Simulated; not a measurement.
# AgI: stress in a strained cell

AgI is deformed so: zz strain of -1 %. What stress and forces result, by LAPW, PAW and all-electron datasets made for the crystal?

Computed with an electronic-structure code (DFT PBE, scalar-relativistic, unless a step's input says otherwise).

### 1 The system as given

Symmetry: P4/nmm, No. 129, tetragonal system. Conventional cell: a = 4.580 Å, b = 4.580 Å, c = 6.000 Å, α = 90.00°, β = 90.00°, γ = 90.00°. Ag (site symmetry -4m2) has 4 I at 2.91 Å and 4 Ag at 3.24 Å as nearest neighbours. I (site symmetry 4mm) is surrounded by 4 Ag at 2.91 Å.

As a file:

```
Ag I
1.0
     4.58000    0.00000    0.00000
     0.00000    4.58000    0.00000
     0.00000    0.00000    6.00000
Ag I
2 2
Direct
  0.00000 0.00000 0.00000
  0.50000 0.50000 0.00000
  0.50000 0.00000 0.30000
  0.00000 0.50000 0.70000
```

Atoms are numbered in the order of the input: Ag1, Ag2, I3, I4.

### 2 After the deformation

Space group P4/nmm before, P4/nmm after.

### 3 All-electron LAPW

File input.yaml:

```yaml
crystal:
  lattice:
    - [4.58, 0.0, 0.0]
    - [0.0, 4.58, 0.0]
    - [0.0, 0.0, 5.94]
  atoms:
    - { symbol: Ag, position: [0.0, 0.0, 0.0] }
    - { symbol: Ag, position: [0.5, 0.5, 0.0] }
    - { symbol: I, position: [0.5, 0.0, 0.3] }
    - { symbol: I, position: [0.0, 0.5, 0.7] }
kpoints:
  mp_grid: { grid: [5, 5, 4] }
  band_path:
    path:
      - [0.0, 0.0, 0.0]
      - [0.0, 0.5, 0.0]
      - [0.5, 0.5, 0.0]
      - [0.0, 0.0, 0.0]
      - [0.0, 0.0, 0.5]
      - [0.0, 0.5, 0.5]
      - [0.5, 0.5, 0.5]
      - [0.0, 0.0, 0.5]
      - [0.0, 0.5, 0.0]
    npoints: 5
scf:
  occupations: { method: fermi_dirac, width: 0.01 }
hamiltonian:
  xc: pbe
  pseudopotentials: { kind: all_electron, lapw: { basis_error: 0.001 } }
output:
  forces: true
  stress: true
  eigenvalues: true
```

Started as:

```console
> dft run input.yaml --threads 1 --pin off --max-ram 4096MiB --backend cpu --events-out ev --progress --plain --runs-dir out
```

What it wrote, shortened:

```text
LAPW: plane waves up to 7.764 Å⁻¹, error target 1.0e-3 eV per atom; small_component_spin mean_spin; Ag in spheres of 1.473 Å, 19 of its electrons in bands, Dirac shells []; I in spheres of 1.429 Å, 25 of its electrons in bands, Dirac shells []
[...]
Pseudopotentials: kind: all_electron
Pseudopotential: Ag, LAPW, valence charge 19, Koelling and Harmon's equation, gaussian nucleus
Pseudopotential: I, LAPW, valence charge 25, Koelling and Harmon's equation, gaussian nucleus
Functional definition: PBE
[...]
Crystal: 4 atoms, lattice volume = 124.600 Å³
Basis set: ecut = 229.65739156523682 eV, 1011 PW (Γ), exchange–correlation at level 2
Bands: 53, of which v1, the nominal top of the filled ones, is band 44 counted from 1 (43 counted from 0)
Symmetry: 16 space group operations
Space group: P4/nmm (ITA 129), of the structure as read, at distance tolerance 5.0e-5 Å
k-points: 18 of 100
[...]
SCF iter   1: F=—  HF=-676597.492487 eV  |F-HF|=—  |Δ(HF+E_count)|=         —  Δρ=1.11e-2  dr2=3.12e-1  ethr=3.52e-4  ⟨swp⟩=3.1  Hψ=6200  notcnv=0
[...]
the basis was enlarged: its passes take 69.0 KiB over the memory plan, 1 of 1 planned eigensolver slots
[...]
SCF iter   9: F=-676597.279217 eV  HF=-676597.279217 eV  |F-HF|=7.64e-8  |Δ(HF+E_count)|=   9.97e-7  Δρ=4.76e-6  dr2=5.97e-8  ethr=1.17e-9  ⟨swp⟩=3.0  Hψ=2949  notcnv=0
[...]
NSCF: frozen V_eff on 41 k-points
SCF converged after 9 iterations
Free energy (F): -676597.279217 eV
[...]
E sigma→0 (E₀):  -676597.279217 eV
Fermi energy:    10.054712 eV
[...]
--- Forces (eV/Å), atoms counted from 1 ---
  atom   1  Ag    -0.00000000     0.00000000     0.00000000
  atom   2  Ag     0.00000000     0.00000000    -0.00000000
  atom   3  I      0.00000000     0.00000000    -0.09950330
  atom   4  I     -0.00000000     0.00000000     0.09950330
[...]
--- Stress (GPa, compression-positive) ---
        0.855039       0.000000      -0.000000
        0.000000       0.855039       0.000000
       -0.000000       0.000000       1.389942
  P = ⅓ Tr σ = 1.0333 GPa (10.333 kbar)
--- Band table (eV; the first three rows and the last of 18) ---
[...]
```

It took 28 s on 1 thread of Intel Xeon Platinum 8488C (Sapphire Rapids), shared host; peak memory 0.47 GiB.

Result: pressure 1.03 GPa; gap 1.31 eV, direct at Γ; largest force 0.100 eV/Å.

### 4 Frozen-core PAW

File input.yaml:

```yaml
crystal:
  lattice:
    - [4.58, 0.0, 0.0]
    - [0.0, 4.58, 0.0]
    - [0.0, 0.0, 5.94]
  atoms:
    - { symbol: Ag, position: [0.0, 0.0, 0.0] }
    - { symbol: Ag, position: [0.5, 0.5, 0.0] }
    - { symbol: I, position: [0.5, 0.0, 0.3] }
    - { symbol: I, position: [0.0, 0.5, 0.7] }
kpoints:
  mp_grid: { grid: [5, 5, 4] }
scf:
  occupations: { method: fermi_dirac, width: 0.01 }
hamiltonian:
  xc: pbe
  pseudopotentials: { kind: paw }
output:
  forces: true
  stress: true
  eigenvalues: true
  efg: { contact_densities: true }
```

Started as:

```console
> dft run input.yaml --threads 1 --pin off --max-ram 4096MiB --backend cpu --events-out ev --progress --plain --runs-dir out
```

What it wrote:

```text
Ag, I: output.efg is read without spin–orbit coupling, which moves field gradients at and beside such atoms by some per cent and up to a factor of two; PAW files take it under magnetization.noncollinear and magnetization.spin_orbit
Engine: dft
Pseudopotentials: kind: paw
Pseudopotential: Ag, paw, valence charge 19, recommended cutoff 420 eV (normal)
Pseudopotential: I, paw, valence charge 17, recommended cutoff 420 eV (normal)
[... 1 set-up line as earlier in the session ...]
  parameter kappa = 0.804
  parameter beta = 0.06672455060314922
  exchange = pbe_x(kappa = kappa, mu = beta*pi^2/3)
  correlation = pbe_c(beta = beta)
Crystal: 4 atoms, lattice volume = 124.600 Å³
Basis set: ecut = 420 eV, 2467 PW (Γ), exchange–correlation on 64×64×80 points (8 copies of the dense FFT grid, shifted against one another)
Bands: 44, of which v1, the nominal top of the filled ones, is band 36 counted from 1 (35 counted from 0)
[... 2 set-up lines as earlier in the session ...]
k-points: 18 of 100
Non-local potential: Ag, projectors of the file, l = 0: 3, l = 1: 2, l = 2: 2, l = 3: 1
Non-local potential: I, projectors of the file, l = 0: 2, l = 1: 2, l = 2: 2, l = 3: 2
PAW form: soft (Blöchl's): semilocal exchange-correlation on the pseudo side does not see the compensation charge
PAW one-centre angular grid: Ag, 590 points (default); XC on 64 Gauss nodes
PAW one-centre angular grid: I, 590 points (default); XC on 64 Gauss nodes
Initial density: superposition of atomic densities (neutral atoms: chi_scale 0, normalization atom), corrected by the library's trained network
Initial wavefunctions: pseudopotential atomic-orbital guess
Functional: x = pbe(κ = 0.804, μ = 0.2195149727645171), c = pbe(β = 0.06672455060314922)
SCF iter   1: F=—  HF=-30207.830996 eV  |F-HF|=—  |Δ(HF+E_count)|=         —  Δρ=7.76e-4  dr2=6.23e-4  ethr=1.77e-3  ⟨swp⟩=8.6  Hψ=3525  notcnv=0
preconditioner: auto → Resta (q_TF=auto, 2.490 Å⁻¹)  ε∞=5.2  [insulator: Δε(μ)=1.304 eV  Ē_g=9.746 eV  σ=0.010 eV  W_gap=1.00  n_scr=28 (ndim 8)  ℏωp=20.0 eV  f_vac=0.141  D(μ)=0.00/eV (n_scr^D=0)  ε∞_Penn≈5.2]
SCF iter   2: F=—  HF=-30207.831835 eV  |F-HF|=—  |Δ(HF+E_count)|=   8.39e-4  Δρ=4.63e-4  dr2=2.83e-4  ethr=8.65e-7  ⟨swp⟩=2.9  Hψ=1894  notcnv=0  defer=44
SCF iter   3: F=—  HF=-30207.831982 eV  |F-HF|=—  |Δ(HF+E_count)|=   1.47e-4  Δρ=2.13e-4  dr2=5.10e-5  ethr=3.93e-7  ⟨swp⟩=2.0  Hψ=1122  notcnv=0  defer=26
automatic band count: iteration 3 solves 43 bands in place of 44: the levels show a gap, and the empty bands left out lie too high to hold charge; the band table lists the bands solved (type scf.n_extra_bands for more)
SCF iter   4: F=—  HF=-30207.832030 eV  |F-HF|=—  |Δ(HF+E_count)|=   4.81e-5  Δρ=6.37e-5  dr2=4.37e-6  ethr=7.09e-8  ⟨swp⟩=2.0  Hψ=1154  notcnv=0  defer=26
SCF iter   5: F=—  HF=-30207.832037 eV  |F-HF|=—  |Δ(HF+E_count)|=   6.84e-6  Δρ=2.04e-5  dr2=5.58e-7  ethr=6.07e-9  ⟨swp⟩=2.1  Hψ=1209  notcnv=0  defer=26
SCF iter   6: F=-30207.832037 eV  HF=-30207.832037 eV  |F-HF|=3.37e-8  |Δ(HF+E_count)|=   5.83e-7  Δρ=4.14e-6  dr2=3.49e-8  ethr=1.39e-10  ⟨swp⟩=9.9  Hψ=3470  notcnv=0
SCF 1 converged in 6 iterations: F = -30207.832037 eV  dr2 = 3.49e-8
SCF converged after 6 iterations
Free energy (F): -30207.832037 eV
Harris-Foulkes:  -30207.832037 eV  (|F-HF|=3.37e-8)
Internal energy: -30207.832037 eV  (E = F + TS)
E sigma→0 (E₀):  -30207.832037 eV
Fermi energy:    8.622022 eV
--- Per-component energies (eV) ---
  E_band       = -1475.311279
  E_kinetic    = 1433.043112
  E_local      = -10807.044967  (includes V_loc(G=0)·N_el)
  E_nonlocal   = -16.975408
  E_hartree    = 5150.615402
  E_xc         = -623.200854
  E_vxc        = -723.327257  (∫ρ·V_xc dr)
  E_paw        = -17440.661463  (= ΣΔE_a)
  E_vpaw       = -1662.234019  (= ΣTr[D̂ρ^β])
  E_aug_tail   = 0.000628  (compensation charges beyond the density's cutoff)
  E_ewald      = -7903.608488
  E_smearing   = -0.000000  (= −TS)
  E_closure    = -0.000000  (closes the sum)
  Σ components = -30207.832037   (vs F -30207.832037, Δ=0.00e0)
--- Forces (eV/Å), atoms counted from 1 ---
  atom   1  Ag    -0.00000000     0.00000000    -0.00000000
  atom   2  Ag     0.00000000     0.00000000     0.00000000
  atom   3  I      0.00000000     0.00000000    -0.10042499
  atom   4  I     -0.00000000     0.00000000     0.10042499
  max |Σ_I F_I| component: 5.42e-20 eV/Å
--- Stress (GPa, compression-positive) ---
        0.846153       0.000000      -0.000000
        0.000000       0.846153       0.000000
       -0.000000       0.000000       1.381259
  P = ⅓ Tr σ = 1.0245 GPa (10.245 kbar)
--- PAW observables at the nuclei: V_zz in 10²¹ V/m², potentials from the cell's mean, atoms counted from 1 ---
  atom   1  Ag V_zz =    -0.555550   η = 0.0000   by run symmetry: allowed
            electrostatic potential = -7475.043375 V   contact ρ = 948370.856797 e/Å³
  atom   2  Ag V_zz =    -0.555550   η = 0.0000   by run symmetry: allowed
            electrostatic potential = -7475.043375 V   contact ρ = 948370.856797 e/Å³
  atom   3  I  V_zz =   +10.277831   η = 0.0000   by run symmetry: allowed
            electrostatic potential = -8888.882144 V   contact ρ = 1603937.254318 e/Å³
  atom   4  I  V_zz =   +10.277831   η = 0.0000   by run symmetry: allowed
            electrostatic potential = -8888.882144 V   contact ρ = 1603937.254318 e/Å³
--- Band table (eV; the first three rows and the last of 18) ---
  k-point 0: bands = ["-82.6874", "-82.6854", "-46.2165", "-46.2165", "-46.1968", "-46.1968", "-46.1906", "-46.1872", "-36.7684", "-36.7680", "-36.7612", "-36.7612", "-36.7605", "-36.7605", "-36.7338", "-36.7333", "-36.7323", "-36.7315", "-4.8270", "-4.1767", "3.2132", "3.7883", "3.8162", "3.8162", "4.0290", "4.4677", "4.4677", "5.0450", "5.2631", "5.3260", "5.6864", "6.0485", "6.0485", "7.2135", "7.9652", "7.9652", "9.2719", "11.2959", "12.0534", "13.2538", "13.2538", "14.2460", "16.9497"]
  k-point 1: bands = ["-82.6874", "-82.6854", "-46.2165", "-46.2165", "-46.1968", "-46.1968", "-46.1906", "-46.1872", "-36.7684", "-36.7680", "-36.7612", "-36.7612", "-36.7604", "-36.7604", "-36.7338", "-36.7334", "-36.7323", "-36.7316", "-4.7492", "-4.2637", "3.2502", "3.6956", "3.7266", "3.7266", "4.0294", "4.5455", "4.5455", "5.0581", "5.2630", "5.3159", "5.6864", "6.2615", "6.2615", "6.9890", "7.6699", "7.6699", "10.1021", "11.4694", "12.2008", "13.3706", "13.5237", "13.5237", "15.9604"]
  k-point 2: bands = ["-82.6874", "-82.6854", "-46.2165", "-46.2165", "-46.1968", "-46.1968", "-46.1906", "-46.1871", "-36.7684", "-36.7680", "-36.7612", "-36.7612", "-36.7604", "-36.7604", "-36.7336", "-36.7335", "-36.7323", "-36.7316", "-4.6215", "-4.4006", "3.3325", "3.5589", "3.6552", "3.6552", "4.0298", "4.6018", "4.6018", "5.0714", "5.2629", "5.2866", "5.6864", "6.6351", "6.6351", "6.8731", "7.2226", "7.2226", "11.2988", "11.8020", "12.0149", "12.5911", "13.8693", "13.8693", "14.8377"]
  k-point 17: bands = ["-82.6865", "-82.6863", "-46.2181", "-46.2162", "-46.1973", "-46.1954", "-46.1890", "-46.1887", "-36.7681", "-36.7681", "-36.7613", "-36.7612", "-36.7606", "-36.7605", "-36.7334", "-36.7334", "-36.7320", "-36.7319", "-4.3364", "-4.3119", "3.5775", "3.7669", "4.1222", "4.1228", "4.2893", "4.3174", "4.6329", "4.6645", "4.9823", "5.0725", "5.1473", "5.1977", "5.6712", "6.1992", "6.3326", "6.8200", "12.0160", "12.4867", "12.7592", "13.4368", "15.3810", "15.6847", "15.7477"]
```

Run time: 5 s. Hardware: 1 thread of Intel Xeon Platinum 8488C (Sapphire Rapids), shared host; peak memory 0.5 GiB.

Read from it: pressure 1.02 GPa; gap on the k mesh 1.31 eV; largest force 0.100 eV/Å; Vzz Ag1 -0.56 (η = 0.00), I3 10.28 (η = 0.00) (10²¹ V/m²).

### 5 Datasets made for this crystal

input.yaml, as its differences from that of step 4:

```diff
@@ -16,3 +16,3 @@
   xc: pbe
-  pseudopotentials: { kind: paw }
+  pseudopotentials: { kind: all_electron, datasets: crystal }
 output:
```

Started as:

```console
> dft run input.yaml --threads 1 --pin off --max-ram 4096MiB --backend cpu --events-out ev --progress --plain --runs-dir out
```

What it wrote:

```text
hamiltonian.pseudopotentials.datasets: crystal makes datasets for this crystal and solves the spheres of its atoms anew in each pass: cutoff 240.0 eV, the density's 960.0 eV; for an error of 0.50 meV an atom under PBE, 2.0 meV for the cell; an energy difference from a run of another recipe may be off by several times the error for the cell, under r2SCAN by more, where some 0.1 meV an atom stays at smaller errors; Ag in spheres of 1.376 Å, 11 of its electrons in bands, 8 on its site; I in spheres of 1.376 Å, 7 of its electrons in bands, 10 on its site; only band paths and densities of states list, in semicore columns, the levels of the semicore shells that are solved separately: 4s of Ag, 4p of Ag, 4d of I
Ag, I: output.efg is read without spin–orbit coupling, which moves field gradients at and beside such atoms by some per cent and up to a factor of two; PAW files take it under magnetization.noncollinear and magnetization.spin_orbit
[... 2 set-up lines as earlier in the session ...]
Pseudopotential: Ag, paw, valence charge 19, recommended cutoff 240 eV (normal), Koelling and Harmon's equation, gaussian nucleus
Pseudopotential: I, paw, valence charge 17, recommended cutoff 240 eV (normal), Koelling and Harmon's equation, gaussian nucleus
[... 5 set-up lines as earlier in the session ...]
Crystal: 4 atoms, lattice volume = 124.600 Å³
Basis set: ecut = 240 eV, 1035 PW (Γ), exchange–correlation on 48×48×64 points (8 copies of the dense FFT grid, shifted against one another)
Bands: 22, of which v1, the nominal top of the filled ones, is band 18 counted from 1 (17 counted from 0)
[... 2 set-up lines as earlier in the session ...]
k-points: 18 of 100
Non-local potential: Ag, projectors of the file, l = 0: 1, l = 1: 1, l = 2: 2
Non-local potential: I, projectors of the file, l = 0: 1, l = 1: 1
[... 1 set-up line as earlier in the session ...]
PAW one-centre angular grid: Ag, 590 points (default); XC on its mesh's 1875 points in the sphere
PAW one-centre angular grid: I, 110 points (default); XC on its mesh's 1859 points in the sphere
Initial density: superposition of atomic densities (neutral atoms: chi_scale 0, normalization atom)
[... 2 set-up lines as earlier in the session ...]
iter 1 solved again at ethr=2.73e-3 eV; its pass at ethr=1.00e-1 eV (dr2=9.81e-1 eV) is discarded
SCF iter   1: F=—  HF=-676597.512052 eV  |F-HF|=—  |Δ(HF+E_count)|=         —  Δρ=2.08e-2  dr2=8.76e-1  ethr=2.73e-3  ⟨swp⟩=5.6  Hψ=2210  notcnv=0
preconditioner: auto → Resta (q_TF=auto, 2.218 Å⁻¹)  ε∞=7.5  [insulator: Δε(μ)=1.173 eV  Ē_g=7.815 eV  σ=0.010 eV  W_gap=1.00  n_scr=28 (ndim 8)  ℏωp=20.0 eV  f_vac=0.006  D(μ)=0.00/eV (n_scr^D=0)  ε∞_Penn≈7.5]
SCF iter   2: F=—  HF=-676597.299653 eV  |F-HF|=—  |Δ(HF+E_count)|=   2.12e-1  Δρ=7.70e-3  dr2=1.07e-1  ethr=2.43e-3  ⟨swp⟩=3.0  Hψ=843  notcnv=0
SCF iter   3: F=—  HF=-676597.274061 eV  |F-HF|=—  |Δ(HF+E_count)|=   2.56e-2  Δρ=3.35e-3  dr2=1.65e-2  ethr=2.98e-4  ⟨swp⟩=3.4  Hψ=1052  notcnv=0  defer=5
SCF iter   4: F=—  HF=-676597.279257 eV  |F-HF|=—  |Δ(HF+E_count)|=   5.20e-3  Δρ=2.02e-3  dr2=4.71e-3  ethr=4.59e-5  ⟨swp⟩=3.3  Hψ=1128  notcnv=0  defer=5
SCF iter   5: F=—  HF=-676597.280123 eV  |F-HF|=—  |Δ(HF+E_count)|=   8.66e-4  Δρ=9.52e-4  dr2=1.12e-3  ethr=1.31e-5  ⟨swp⟩=2.6  Hψ=803  notcnv=0  defer=5
iter 6 solved again at ethr=1.92e-7 eV; its pass at ethr=3.10e-6 eV (dr2=6.90e-5 eV) is discarded
SCF iter   6: F=—  HF=-676597.280240 eV  |F-HF|=—  |Δ(HF+E_count)|=   1.17e-4  Δρ=2.20e-4  dr2=6.79e-5  ethr=1.92e-7  ⟨swp⟩=2.6  Hψ=1779  notcnv=0  defer=1
SCF iter   7: F=—  HF=-676597.280297 eV  |F-HF|=—  |Δ(HF+E_count)|=   5.71e-5  Δρ=1.10e-4  dr2=1.59e-5  ethr=1.89e-7  ⟨swp⟩=2.7  Hψ=739  notcnv=0  defer=1
SCF iter   8: F=—  HF=-676597.280310 eV  |F-HF|=—  |Δ(HF+E_count)|=   1.33e-5  Δρ=2.70e-5  dr2=1.38e-6  ethr=4.43e-8  ⟨swp⟩=3.1  Hψ=890  notcnv=0  defer=2
SCF iter   9: F=—  HF=-676597.280312 eV  |F-HF|=—  |Δ(HF+E_count)|=   1.43e-6  Δρ=1.20e-5  dr2=3.25e-7  ethr=3.84e-9  ⟨swp⟩=3.0  Hψ=911  notcnv=0
SCF iter  10: F=-676597.280312 eV  HF=-676597.280312 eV  |F-HF|=3.20e-8  |Δ(HF+E_count)|=   2.79e-7  Δρ=3.48e-6  dr2=2.76e-8  ethr=9.03e-10  ⟨swp⟩=3.0  Hψ=866  notcnv=0
SCF 1 converged in 10 iterations: F = -676597.280312 eV  dr2 = 2.76e-8
  Residual-converged pass: ⟨swp⟩=3.8  Hψ=1051  notcnv=0  max |occ|·‖R‖ = 6.6e-6 eV (tolerance 6.7e-6 eV)  dr2=2.81e-8  dr2_onsite=9.20e-9  max |Δocc| = 0.0e0
SCF converged after 10 iterations
Free energy (F): -676597.280312 eV
Harris-Foulkes:  -676597.280312 eV  (|F-HF|=3.20e-8)
Internal energy: -676597.280312 eV  (E = F + TS)
E sigma→0 (E₀):  -676597.280312 eV
Past the cutoff: the bands carry plane waves up to 1.75 times it, of which those up to 1.5 times it add -0.000327 eV an atom, each by itself; the spheres take 0.000403 eV an atom off the energy for waves past 1.75 times it
By the cutoff:   a pressure is off by up to 0.007 GPa (1.2 times the spheres' own share and the shells' term, over an atom's volume, and 0.004 GPa: a bound that held against runs at twice the plane waves)
Past the cutoffs: a stress includes 0.0020 GPa for waves and charges beyond them, in addition to the slope of what the spheres take
In the spheres:  the bands' charges fall short by 8.5e-7 e at most (sound up to 1e-3), those of shells solved beside the bands by 1.8e-7 e (sound up to 5e-4)
Fermi energy:    10.054698 eV
--- Per-component energies (eV) ---
  The terms above E_closure are by the made datasets' own strengths, without shells solved beside the bands.
--- Forces (eV/Å), atoms counted from 1 ---
  atom   1  Ag    -0.00000000     0.00000000     0.00000000
  atom   2  Ag     0.00000000     0.00000000    -0.00000000
  atom   3  I     -0.00000000     0.00000000    -0.09904246
  atom   4  I      0.00000000     0.00000000     0.09904246
  max |Σ_I F_I| component: 5.96e-19 eV/Å
--- Stress (GPa, compression-positive) ---
        0.852817       0.000000      -0.000000
        0.000000       0.852817       0.000000
       -0.000000       0.000000       1.387804
  P = ⅓ Tr σ = 1.0311 GPa (10.311 kbar)
  It holds what live shells' own plane waves past their cutoff add
--- PAW observables at the nuclei: V_zz in 10²¹ V/m², potentials from the cell's mean, atoms counted from 1 ---
  atom   1  Ag V_zz =    -0.556397   η = 0.0000   by run symmetry: allowed
            electrostatic potential = -7474.996621 V   contact ρ = 948373.404567 e/Å³
  atom   2  Ag V_zz =    -0.556397   η = 0.0000   by run symmetry: allowed
            electrostatic potential = -7474.996621 V   contact ρ = 948373.404567 e/Å³
  atom   3  I  V_zz =   +10.323285   η = 0.0000   by run symmetry: allowed
            electrostatic potential = -8888.861255 V   contact ρ = 1603747.640443 e/Å³
  atom   4  I  V_zz =   +10.323285   η = 0.0000   by run symmetry: allowed
            electrostatic potential = -8888.861255 V   contact ρ = 1603747.640443 e/Å³
--- Band table (eV; the first three rows and the last of 18) ---
  k-point 0: bands = ["-3.3950", "-2.7447", "4.6461", "5.2210", "5.2483", "5.2483", "5.4615", "5.8999", "5.8999", "6.4763", "6.6955", "6.7579", "7.1186", "7.4807", "7.4807", "8.6468", "9.3973", "9.3973", "10.7052", "12.7290"]
  k-point 1: bands = ["-3.3173", "-2.8317", "4.6831", "5.1282", "5.1588", "5.1588", "5.4619", "5.9777", "5.9777", "6.4894", "6.6954", "6.7478", "7.1186", "7.6938", "7.6938", "8.4224", "9.1020", "9.1020", "11.5355", "12.9026"]
  k-point 2: bands = ["-3.1896", "-2.9686", "4.7655", "4.9915", "5.0874", "5.0874", "5.4624", "6.0339", "6.0339", "6.5027", "6.6953", "6.7186", "7.1186", "8.0676", "8.0676", "8.3065", "8.6547", "8.6547", "12.7328", "13.2353"]
  k-point 17: bands = ["-2.9045", "-2.8799", "5.0104", "5.1998", "5.5549", "5.5555", "5.7214", "5.7501", "6.0644", "6.0962", "6.4142", "6.5041", "6.5797", "6.6305", "7.1035", "7.6323", "7.7648", "8.2526", "13.4490", "13.9195"]
```

Wall time 7.7 s (1 thread of Intel Xeon Platinum 8488C (Sapphire Rapids), shared host); peak memory 0.59 GiB.

This run gives: pressure 1.03 GPa; gap on the k mesh 1.31 eV; largest force 0.099 eV/Å; Vzz Ag1 -0.56 (η = 0.00), I3 10.32 (η = 0.00) (10²¹ V/m²).

### 6 Stress and forces compared

Stress (GPa, compression positive):

```csv
method,xx,yy,zz,yz,xz,xy
LAPW,0.86,0.86,1.39,0.00,0.00,0.00
PAW,0.85,0.85,1.38,0.00,0.00,0.00
crystal datasets,0.85,0.85,1.39,0.00,0.00,0.00
```

Forces (eV/Å):

```
atom  LAPW x  LAPW y  LAPW z  PAW x  PAW y   PAW z  crystal datasets x  crystal datasets y  crystal datasets z
 Ag1   0.000   0.000   0.000  0.000  0.000   0.000               0.000               0.000               0.000
 Ag2   0.000   0.000   0.000  0.000  0.000   0.000               0.000               0.000               0.000
  I3   0.000   0.000  -0.100  0.000  0.000  -0.100               0.000               0.000              -0.099
  I4   0.000   0.000   0.100  0.000  0.000   0.100               0.000               0.000               0.099
```

| method | pressure (GPa) | gap on the k mesh (eV) | largest force (eV/Å) | Vzz Ag1 (10²¹ V/m²) | Vzz I3 (10²¹ V/m²) | SCF cycles, all passes |
| --- | --- | --- | --- | --- | --- | --- |
| LAPW | 1.03 | 1.31 | 0.100 | – | – | 9 |
| PAW | 1.02 | 1.31 | 0.100 | -0.56 | 10.28 | 6 |
| crystal datasets | 1.03 | 1.31 | 0.099 | -0.56 | 10.32 | 10 |

### 7 Outcome

| quantity | value |
| --- | --- |
| pressure | LAPW 1.03, PAW 1.02, crystal datasets 1.03 GPa |
| largest shear or deviatoric stress (LAPW) | 0.36 GPa |

The largest part of the stress beyond the pressure is 0.36 GPa in size, in the zz component; the atoms are carried along and not relaxed. No run of the undeformed cell stands beside it, so the pressure holds what the given cell had before the change. PAW: stress within 0.01 GPa of LAPW, forces within 1 meV/Å. Crystal datasets: stress within 0.01 GPa of LAPW, forces within 1 meV/Å. Spin-orbit coupling is left out, though the cell holds I; in elements this heavy it can shift bands and gaps by tenths of an eV.

These are semilocal Kohn-Sham gaps, which aren't the measured quantity. Such gaps usually fall short of the measured ones; spin-orbit coupling, left out here, narrows gaps with I, so the two errors partly cancel.
